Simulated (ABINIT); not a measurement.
# CuTe (Pmmn) in ABINIT: single point with LDA

Aim: the single point of CuTe with LDA.

All numbers are computed with ABINIT 10.8.3 (patched build); they aren't measurements. Logs are shortened: lines on timing, memory, paths and dates and some standing lists are left out, and cuts for length are marked. The log counts tension as positive stress, the text compression.

### 1 The crystal as given

Symmetry: Pmmn, No. 59, orthorhombic system. Conventional cell: a = 3.155 Å, b = 4.092 Å, c = 6.956 Å, α = 90.00°, β = 90.00°, γ = 90.00°. Te (site symmetry mm2) has 4 Cu at 2.60 to 2.76 Å as nearest neighbours. Cu (site symmetry mm2) has 4 Te at 2.60 to 2.76 Å and 4 Cu at 2.67 Å as nearest neighbours.

### 2 Single point, LDA

The input, run.abi:

```
# Pseudopotentials
pp_dirpath "./"
pseudos "Te.hgh, Cu.hgh"

# Structure
acell 3.155 4.092 6.956 Angstrom
rprim
     1.0000000000     0.0000000000     0.0000000000
     0.0000000000     1.0000000000     0.0000000000
     0.0000000000     0.0000000000     1.0000000000
ntypat 2
znucl 52 29
natom 4
typat 1 1 2 2
xred
     0.5000000000     0.5000000000     0.7787000000
     0.0000000000     0.0000000000     0.2213000000
     0.5000000000     0.0000000000     0.5473000000
     0.0000000000     0.5000000000     0.4527000000
chkprim 0
chksymtnons 0
tolsym 1.0e-6

# Plane-wave basis
ecut 18.0

# k points
kptopt 1
ngkpt 6 5 3
nshiftk 1
shiftk 0.0 0.0 0.0

# Exchange and correlation
ixc 7

# Bands and occupations
nband 11
occopt 3
tsmear 0.05 eV

# SCF cycle
nstep 100
tolvrs 1.0e-10

# Output
iomode 3
prtwf 0
prtden 0
prteig 0
prtebands 0
```

Potentials or basis: HGH LDA.

Launch:

```sh
$ abinit run.abi > log 2>&1
```

run.abo:

```text
.Version 10.8.3 of ABINIT
 Symmetries : space group Pm m n (# 59); Bravais oP (primitive ortho.)
================================================================================
 Values of the parameters that define the memory need of the present run
     intxc =       0    ionmov =       0      iscf =       7    lmnmax =       6
     lnmax =       6     mgfft =      54  mpssoang =       3    mqgrid =    3001
     natom =       4  nloc_mem =       1    nspden =       1   nspinor =       1
    nsppol =       1      nsym =       8    n1xccc =       0    ntypat =       2
    occopt =       3   xclevel =       1
       mpw =        2225          nfft =       38880          nkpt =          24
================================================================================
================================================================================

--------------------------------------------------------------------------------
------------- Echo of variables that govern the present computation ------------
--------------------------------------------------------------------------------
 -outvars: echo values of preprocessed input variables --------
            acell      5.9620859272E+00  7.7327593072E+00  1.3144934932E+01 Bohr
              amu      1.27600000E+02  6.35460000E+01
          chkprim           0
      chksymtnons           0
             ecut      1.80000000E+01 Hartree
              ixc           7
         kptrlatt        6    0    0      0    5    0      0    0    3
          kptrlen      3.57725156E+01
            natom           4
            nband          11
            ngfft          24      30      54
             nkpt          24
            nstep         100
             nsym           8
           ntypat           2
           occopt           3
           prtden           0
        prtebands           0
           prteig           0
            prtwf           0
          spgroup          59
           tolsym      1.00000000E-06
           tolvrs      1.00000000E-10
           tsmear      1.83746611E-03 Hartree
            typat      1  1  2  2
           xangst      1.5775000000E+00  2.0460000000E+00  5.4166372000E+00
                       0.0000000000E+00  0.0000000000E+00  1.5393628000E+00
                       1.5775000000E+00  0.0000000000E+00  3.8070188000E+00
                       0.0000000000E+00  2.0460000000E+00  3.1489812000E+00
            xcart      2.9810429636E+00  3.8663796536E+00  1.0235960831E+01
                       0.0000000000E+00  0.0000000000E+00  2.9089741004E+00
                       2.9810429636E+00  0.0000000000E+00  7.1942228882E+00
                       0.0000000000E+00  3.8663796536E+00  5.9507120436E+00
             xred      5.0000000000E-01  5.0000000000E-01  7.7870000000E-01
                       0.0000000000E+00  0.0000000000E+00  2.2130000000E-01
                       5.0000000000E-01  0.0000000000E+00  5.4730000000E-01
                       0.0000000000E+00  5.0000000000E-01  4.5270000000E-01
            znucl       52.00000   29.00000

================================================================================

 chkinp: Checking input parameters for consistency.

================================================================================
== DATASET  1 ==================================================================

--- !DatasetInfo
iteration_state: {dtset: 1, }
dimensions: {natom: 4, nkpt: 24, mband: 11, nsppol: 1, nspinor: 1, nspden: 1, mpw: 2225, }
cutoff_energies: {ecut:  18.0, pawecutdg:  -1.0, }
electrons: {nelect:   1.40000000E+01, charge:   0.00000000E+00, occopt:   3.00000000E+00, tsmear:   1.83746611E-03, }
meta: {optdriver: 0, ionmov: 0, optcell: 0, iscf: 7, paral_kgb: 0, }
...

 Exchange-correlation functional for the present dataset will be:
  LDA: Perdew-Wang 92 LSD fit to Ceperley-Alder data - ixc=7
  J.P.Perdew and Y.Wang, PRB 45, 13244 (1992)

 Real(R)+Recip(G) space primitive vectors, cartesian coordinates (Bohr,Bohr^-1):
 R(1)=  5.9620859  0.0000000  0.0000000  G(1)=  0.1677265  0.0000000  0.0000000
 R(2)=  0.0000000  7.7327593  0.0000000  G(2)=  0.0000000  0.1293199  0.0000000
 R(3)=  0.0000000  0.0000000 13.1449349  G(3)=  0.0000000  0.0000000  0.0760749
 Unit cell volume ucvol=  6.0602587E+02 bohr^3
 Angles (23,13,12)=  9.00000000E+01  9.00000000E+01  9.00000000E+01 degrees

 getcut: wavevector=  0.0000  0.0000  0.0000  ngfft=  24  30  54
         ecut(hartree)=     18.000   => boxcut(ratio)=   2.03135

--- Pseudopotential description ------------------------------------------------
- pspini: atom type   1  psp file is ./Te.hgh
    3    1    2    0      2001   0.00000      pspcod,pspxc,lmax,lloc,mmax,r2well

 pspatm : COMMENT -
  the projectors are not normalized,
  so that the KB energies are not consistent with
  definition in PRB44, 8503 (1991).
  However, this does not influence the results obtained hereafter.

- pspini: atom type   2  psp file is ./Cu.hgh
    3    1    2    0      2001   0.00000      pspcod,pspxc,lmax,lloc,mmax,r2well

 pspatm : COMMENT -
  the projectors are not normalized,
  so that the KB energies are not consistent with
  definition in PRB44, 8503 (1991).
  However, this does not influence the results obtained hereafter.

   1.19515925E+03                                ecore*ucvol(ha*bohr**3)
--------------------------------------------------------------------------------

================================================================================

--- !BeginCycle
iteration_state: {dtset: 1, }
solver: {iscf: 7, nstep: 100, nline: 4, wfoptalg: 0, }
tolerances: {tolvrs: 1.00E-10, }
...

     iter   Etot(hartree)      deltaE(h)  residm     vres2
 ETOT  1  -17.445159609370    -1.745E+01 1.825E-02 1.844E+03
 ETOT  2  -17.683152742530    -2.380E-01 6.177E-03 2.211E+01
 ETOT  3  -17.685151476730    -1.999E-03 3.921E-03 4.242E+00
 ETOT  4  -17.685600073812    -4.486E-04 1.440E-03 1.297E-02
 ETOT  5  -17.685601672670    -1.599E-06 1.039E-04 7.513E-05
 ETOT  6  -17.685601682238    -9.568E-09 6.575E-05 1.092E-06
 ETOT  7  -17.685601682399    -1.610E-10 2.177E-05 1.347E-08
 ETOT  8  -17.685601682402    -2.395E-12 1.391E-05 1.899E-10
 ETOT  9  -17.685601682402    -3.908E-14 4.316E-06 9.885E-12

 At SCF step    9       vres2   =  9.88E-12 < tolvrs=  1.00E-10 =>converged.

 Cartesian components of stress tensor (hartree/bohr^3)
  sigma(1 1)=  9.94165845E-04  sigma(3 2)=  0.00000000E+00
  sigma(2 2)=  1.36051011E-03  sigma(3 1)=  0.00000000E+00
  sigma(3 3)=  1.61616738E-03  sigma(2 1)=  0.00000000E+00

--- !ResultsGS
iteration_state: {dtset: 1, }
comment   : Summary of ground state results
lattice_vectors:
- [  5.9620859,   0.0000000,   0.0000000, ]
- [  0.0000000,   7.7327593,   0.0000000, ]
- [  0.0000000,   0.0000000,  13.1449349, ]
lattice_lengths: [   5.96209,    7.73276,   13.14493, ]
lattice_angles: [ 90.000,  90.000,  90.000, ] # degrees, (23, 13, 12)
lattice_volume:   6.0602587E+02
convergence: {deltae: -3.908E-14, res2:  9.885E-12, residm:  4.316E-06, diffor: null, }
etotal    :  -1.76856017E+01
entropy   :   0.00000000E+00
fermie    :  -1.59473267E-02
cartesian_stress_tensor: # hartree/bohr^3
- [  9.94165845E-04,   0.00000000E+00,   0.00000000E+00, ]
- [  0.00000000E+00,   1.36051011E-03,   0.00000000E+00, ]
- [  0.00000000E+00,   0.00000000E+00,   1.61616738E-03, ]
pressure_GPa:  -3.8942E+01
xred      :
- [  5.0000E-01,   5.0000E-01,   7.7870E-01, Te]
- [  0.0000E+00,   0.0000E+00,   2.2130E-01, Te]
- [  5.0000E-01,   0.0000E+00,   5.4730E-01, Cu]
- [  0.0000E+00,   5.0000E-01,   4.5270E-01, Cu]
cartesian_forces: # hartree/bohr
- [ -0.00000000E+00,  -0.00000000E+00,  -1.30865257E-01, ]
- [ -0.00000000E+00,  -0.00000000E+00,   1.30865257E-01, ]
- [ -0.00000000E+00,  -0.00000000E+00,  -1.26691319E-02, ]
- [ -0.00000000E+00,  -0.00000000E+00,   1.26691319E-02, ]
force_length_stats: {min:   1.26691319E-02, max:   1.30865257E-01, mean:   7.17671947E-02, }
...

 Integrated electronic density in atomic spheres:
 ------------------------------------------------
 Atom  Sphere_radius  Integrated_density
    1        2.00000          2.06183144
    2        2.00000          2.06183144
    3        2.00000          0.38421256
    4        2.00000          0.38421256
================================================================================

 ----iterations are completed or convergence reached----

 Mean square residual over all n,k,spin=   27.469E-09; max=  43.165E-07
 reduced coordinates (array xred) for    4 atoms
       0.500000000000      0.500000000000      0.778700000000
       0.000000000000      0.000000000000      0.221300000000
       0.500000000000      0.000000000000      0.547300000000
       0.000000000000      0.500000000000      0.452700000000
 rms dE/dt=  7.0556E-01; max dE/dt=  1.7202E+00; dE/dt below (all hartree)
    1       0.000000000000      0.000000000000      1.720215293168
    2       0.000000000000      0.000000000000     -1.720215293168
    3       0.000000000000      0.000000000000      0.166534914862
    4       0.000000000000      0.000000000000     -0.166534914862

 cartesian coordinates (angstrom) at end:
    1      1.57750000000000     2.04600000000000     5.41663720000000
    2      0.00000000000000     0.00000000000000     1.53936280000000
    3      1.57750000000000     0.00000000000000     3.80701880000000
    4      0.00000000000000     2.04600000000000     3.14898120000000

 cartesian forces (hartree/bohr) at end:
    1     -0.00000000000000    -0.00000000000000    -0.13086525738553
    2     -0.00000000000000    -0.00000000000000     0.13086525738553
    3     -0.00000000000000    -0.00000000000000    -0.01266913192993
    4     -0.00000000000000    -0.00000000000000     0.01266913192993
 frms,max,avg= 5.3675293E-02 1.3086526E-01   0.000E+00  0.000E+00  0.000E+00 h/b

 cartesian forces (eV/Angstrom) at end:
    1     -0.00000000000000    -0.00000000000000    -6.72936210014903
    2     -0.00000000000000    -0.00000000000000     6.72936210014903
    3     -0.00000000000000    -0.00000000000000    -0.65147295740936
    4     -0.00000000000000    -0.00000000000000     0.65147295740936
 frms,max,avg= 2.7600945E+00 6.7293621E+00   0.000E+00  0.000E+00  0.000E+00 e/A
 length scales=  5.962085927239  7.732759307215 13.144934931815 bohr
              =  3.155000000000  4.092000000000  6.956000000000 angstroms
 Fermi (or HOMO) energy (hartree) =  -0.01595   Average Vxc (hartree)=  -0.30767
 Eigenvalues (hartree) for nkpt=  24  k points:
 kpt#   1, nband= 11, wtk=  0.01111, kpt=  0.0000  0.0000  0.0000 (reduced coord)
  -0.46987   -0.44552   -0.22624   -0.09327   -0.05886   -0.04190    0.07108    0.07351
   0.08244    0.11100    0.15467
      occupation numbers for kpt#   1
   2.00000    2.00000    2.00000    2.00000    2.00000    2.00000    0.00000    0.00000
   0.00000    0.00000    0.00000
 prteigrs : prtvol=0 or 1, do not print more k-points.

--- !EnergyTerms
iteration_state     : {dtset: 1, }
comment             : Components of total free energy in Hartree
kinetic             :  5.25928935507435E+00
hartree             :  1.18105978646816E+00
xc                  : -4.00167603920942E+00
Ewald energy        : -1.68373300999350E+01
psp_core            :  1.97212579112969E+00
local_psp           : -4.88620038208448E+00
non_local_psp       : -3.72511952479004E-01
internal            : -1.76852435410357E+01
'-kT*entropy'       : -3.58141366104743E-04
total_energy        : -1.76856016824018E+01
total_energy_eV     : -4.81249738372407E+02
band_energy         : -2.85604229579862E+00
...

 Cartesian components of stress tensor (hartree/bohr^3)
  sigma(1 1)=  9.94165845E-04  sigma(3 2)=  0.00000000E+00
  sigma(2 2)=  1.36051011E-03  sigma(3 1)=  0.00000000E+00
  sigma(3 3)=  1.61616738E-03  sigma(2 1)=  0.00000000E+00

-Cartesian components of stress tensor (GPa)         [Pressure= -3.8942E+01 GPa]
- sigma(1 1)=  2.92493690E+01  sigma(3 2)=  0.00000000E+00
- sigma(2 2)=  4.00275893E+01  sigma(3 1)=  0.00000000E+00
- sigma(3 3)=  4.75492860E+01  sigma(2 1)=  0.00000000E+00

== END DATASET(S) ==============================================================
================================================================================

 -outvars: echo values of variables after computation  --------
            acell      5.9620859272E+00  7.7327593072E+00  1.3144934932E+01 Bohr
           etotal     -1.7685601682E+01
            fcart     -0.0000000000E+00 -0.0000000000E+00 -1.3086525739E-01
                      -0.0000000000E+00 -0.0000000000E+00  1.3086525739E-01
                      -0.0000000000E+00 -0.0000000000E+00 -1.2669131930E-02
                      -0.0000000000E+00 -0.0000000000E+00  1.2669131930E-02
           strten      9.9416584501E-04  1.3605101079E-03  1.6161673808E-03
                       0.0000000000E+00  0.0000000000E+00  0.0000000000E+00
           xangst      1.5775000000E+00  2.0460000000E+00  5.4166372000E+00
                       0.0000000000E+00  0.0000000000E+00  1.5393628000E+00
                       1.5775000000E+00  0.0000000000E+00  3.8070188000E+00
                       0.0000000000E+00  2.0460000000E+00  3.1489812000E+00
             xred      5.0000000000E-01  5.0000000000E-01  7.7870000000E-01
                       0.0000000000E+00  0.0000000000E+00  2.2130000000E-01
                       5.0000000000E-01  0.0000000000E+00  5.4730000000E-01
                       0.0000000000E+00  5.0000000000E-01  4.5270000000E-01
 Calculation completed.
```

It took 11 s on 1 thread of Arm Neoverse V2, shared host; peak memory 0.07 GiB.

Results:

| Property | Result |
| --- | --- |
| Free energy | -481.2497 eV |
| Pressure | -38.9 GPa |
| Largest force | 6.729 eV/Å |
| Band gap on the k mesh | none (metal or under the smearing width) |
| Valence electrons inside the program's atomic spheres | Te 2.06; Cu 0.38 |

Forces in eV/Å, atoms in the order of the input:
```
Te   0.000  0.000 -6.729
Te   0.000  0.000  6.729
Cu   0.000  0.000 -0.651
Cu   0.000  0.000  0.651
```

Caveat: the pressure on the cell as given is tens of GPa; HGH potentials are hard and often keep d shells in the core, so these values are rough; forces of over 1 eV/Å show positions far from the minimum, so gaps and moduli don't describe the material at rest.
